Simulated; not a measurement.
# TiB: one crystal by all-electron and frozen-core methods

Aim: solve TiB at one geometry with LAPW, all electrons, PAW on the default files and datasets made for this crystal, and see where they agree.

Program: an electronic-structure code. Level of theory: DFT PBE, scalar-relativistic. These are calculated values, not measurements.

### Step 1. The system as given

It takes space group F-43m (No. 216, cubic). The conventional cell has a = 4.202 Å, b = 4.202 Å, c = 4.202 Å, α = 90.00°, β = 90.00°, γ = 90.00°. Ti (site symmetry -43m) has 4 B at 1.82 Å as nearest neighbours. B (site symmetry -43m) has 4 Ti at 1.82 Å as nearest neighbours.

Structure file:

```cif
data_structure
_symmetry_space_group_name_H-M 'F-43m'
_symmetry_Int_Tables_number 216
_cell_length_a 4.2020
_cell_length_b 4.2020
_cell_length_c 4.2020
_cell_angle_alpha 90.000
_cell_angle_beta 90.000
_cell_angle_gamma 90.000
_cell_volume 74.19
loop_
_atom_site_label
_atom_site_type_symbol
_atom_site_symmetry_multiplicity
_atom_site_Wyckoff_symbol
_atom_site_fract_x
_atom_site_fract_y
_atom_site_fract_z
_atom_site_occupancy
Ti1 Ti 4 c 0.25000 0.25000 0.25000 1
B1 B 4 a 0.00000 0.00000 0.00000 1
```

The file gives the conventional cell by its symmetry; the runs use the cell typed in the input.

The cell comes from a crystallographic database entry that wasn't checked; take it as a given geometry, which may be far from equilibrium.

Atoms are numbered in the order of the input: Ti1, B2.

### Step 2. LAPW, all electrons

Contents of input.yaml:

```yaml
crystal:
  lattice:
    - [0.0, 2.101, 2.101]
    - [2.101, 0.0, 2.101]
    - [2.101, 2.101, 0.0]
  atoms:
    - { symbol: Ti, position: [0.75, 0.75, 0.75] }
    - { symbol: B, position: [0.0, 0.0, 0.0] }
kpoints:
  mp_grid: { grid: [17, 17, 17] }
  band_path:
    path:
      - [0.0, 0.0, 0.0]
      - [-0.5, -0.5, 0.0]
      - [-0.375, -0.375, 0.25]
      - [-0.375, 0.0, 0.375]
      - [0.0, 0.0, 0.0]
      - [0.0, 0.0, 0.5]
      - [-0.5, -0.25, 0.25]
      - [-0.5, -0.5, 0.0]
    npoints: 8
scf:
  occupations: { method: fermi_dirac, width: 0.03 }
hamiltonian:
  xc: pbe
  pseudopotentials: { kind: all_electron, lapw: { basis_error: 0.001 } }
output:
  forces: true
  stress: true
  eigenvalues: true
  populations: true
  dos: { projected: true, de: 0.2, e_range: [-14, 8] }
```

### Step 3. PAW on the default files

Changes to input.yaml since step 2:

```diff
@@ -25,3 +25,3 @@
   xc: pbe
-  pseudopotentials: { kind: all_electron, lapw: { basis_error: 0.001 } }
+  pseudopotentials: { kind: paw }
 output:
@@ -30,3 +30,5 @@
   eigenvalues: true
+  efg: { contact_densities: true }
   populations: true
+  bader: true
   dos: { projected: true, de: 0.2, e_range: [-14, 8] }
```

### Step 4. Datasets made for this crystal

Changes to input.yaml since step 3:

```diff
@@ -25,3 +25,3 @@
   xc: pbe
-  pseudopotentials: { kind: paw }
+  pseudopotentials: { kind: all_electron, datasets: crystal }
 output:
@@ -31,4 +31 @@
   efg: { contact_densities: true }
-  populations: true
-  bader: true
-  dos: { projected: true, de: 0.2, e_range: [-14, 8] }
```

(Steps that only read results are left out.)

What does the calculation give? Wanted: pressure; gap; Bader charges.

The runs gave:

| quantity | value |
| --- | --- |
| pressure | LAPW 119.82, PAW 119.83, crystal datasets 119.82 GPa |
| gap (LAPW) | none |
| Bader charges (PAW) | Ti1 +0.89, B2 -0.89 e |

At this geometry the cell is under compression of 119.8 GPa, so it would expand if let go. With 25 electrons in the bands of a cell, and no spin, a band must be partly filled: it is a metal at this level. Ti 3d carries the largest share, 56 %, of the projected states within 0.3 eV of the Fermi level. The projection holds only the free atom's occupied shells (Ti 4s, Ti 3p, Ti 3d, B 2s, B 2p in this range). In pressure, PAW differs from LAPW by less than 0.01 GPa. The price, with the outputs that each input asks for: 31 s for LAPW against 17 s for PAW, about 1.8 to one.

Run times: 3 timed runs behind this (inputs of 2 atoms) took 17 to 31 s of wall time each, on one thread (processor not recorded). The program was a development build.
